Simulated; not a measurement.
The system is CaFe2P2.

```xyz
5
Lattice="-1.9275 1.9275 4.9925 1.9275 -1.9275 4.9925 1.9275 1.9275 -4.9925" Properties=species:S:1:pos:R:3 pbc="T T T"
Fe    1.9275    0.0000    2.4962
Fe    0.0000    1.9275    2.4962
Ca    0.0000    0.0000    0.0000
P     0.0000    0.0000    6.3475
P     0.0000    0.0000    3.6375
```

Base run:

| Item | Value |
| --- | --- |
| Program | unnamed code |
| Functional | PBE |
| Potentials or basis | built-in PAW |
| Cutoff | 420 eV (not typed: the program's choice for these potentials) |
| k mesh | 8 × 8 × 8 |
| Occupations | fermi-dirac, width 0.05 eV |
| Spin | collinear spin, ferromagnetic start |
| Starting moments | [6.0, 6.0, 0.0, 0.0, 0.0] μB |
| Fixed moment | 12 μB |

Its results: pressure 48.7 GPa; site moments Fe +3.64; Ca +0.63; P +0.54 μB; largest force 3.657 eV/Å.

**Question.** After a change of settings the same cell gave: pressure -3.5 GPa; site moments Fe +0.64; Ca +0.03; P -0.00 μB; largest force 0.292 eV/Å. Which change was it?
A. fixed moment from 12 μB to 9 μB; moments at the start from [6.0, 6.0, 0.0, 0.0, 0.0] to [4.5, 4.5, 0.0, 0.0, 0.0]
B. fixed moment from 12 μB to 3 μB; moments at the start from [6.0, 6.0, 0.0, 0.0, 0.0] to [1.5, 1.5, 0.0, 0.0, 0.0]
C. fixed moment from 12 μB to 7.5 μB; moments at the start from [6.0, 6.0, 0.0, 0.0, 0.0] to [3.75, 3.75, 0.0, 0.0, 0.0]
D. fixed moment from 12 μB to 1.5 μB; moments at the start from [6.0, 6.0, 0.0, 0.0, 0.0] to [0.75, 0.75, 0.0, 0.0, 0.0]

**Answer.** D.

Caveats: the total moment is fixed, so each spin has its own Fermi level; only a ferromagnetic start was run, and an antiferromagnetic order may lie lower in energy; the thresholds are loose for stress; the pressure on the cell as given is tens of GPa (some runs); forces of over 1 eV/Å show positions far from the minimum, so gaps and moduli don't describe the material at rest (some runs).

Time and hardware: 7 timed runs behind this (PBE single point; inputs of 5 atoms) took 9.7 to 15 s of wall time each (median 14 s), on 2 threads of Arm Neoverse V2. Launch command: `dft run input.yaml --threads 2 --pin off --max-ram 5632MiB --backend cpu --events-out ev --progress --plain --runs-dir out`. The hosts were shared, and the program was a development build.
